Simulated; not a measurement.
The system is CuO.

```
Cu O
1.0
     2.34465   -1.71340    0.00000
     2.34465    1.71340    0.00000
    -0.86055    0.00000    5.05944
Cu O
2 2
Direct
  0.00320 0.49680 0.00000
  0.49680 0.00320 0.50000
  0.57140 0.40560 0.25370
  0.40560 0.57140 0.75370
```

Program: an electronic-structure code. Alike in all runs: potentials or basis built-in PAW; no spin polarisation; cell as given; k mesh 6 × 6 × 3; smearing fermi-dirac 0.05 eV; the mesh is coarse, so values aren't converged. Hardware: 2 threads of Arm Neoverse V1, on a shared host.

Task: Order these runs on this cell by their wall time, lowest first.
A. task single point; level PBE0; cutoff (eV) 420
B. task band structure; level PBE; cutoff (eV) 420; points for each segment of the path 14
C. task band structure; level HSE06; cutoff (eV) 420; points for each segment of the path 4
D. task band structure; level r2SCAN; cutoff (eV) 500; points for each segment of the path 14

Result: B (7.5 s), D (16 s), A (65 s), C (300 s).

Caveats: all runs use coarse meshes; the run has no spin polarisation.
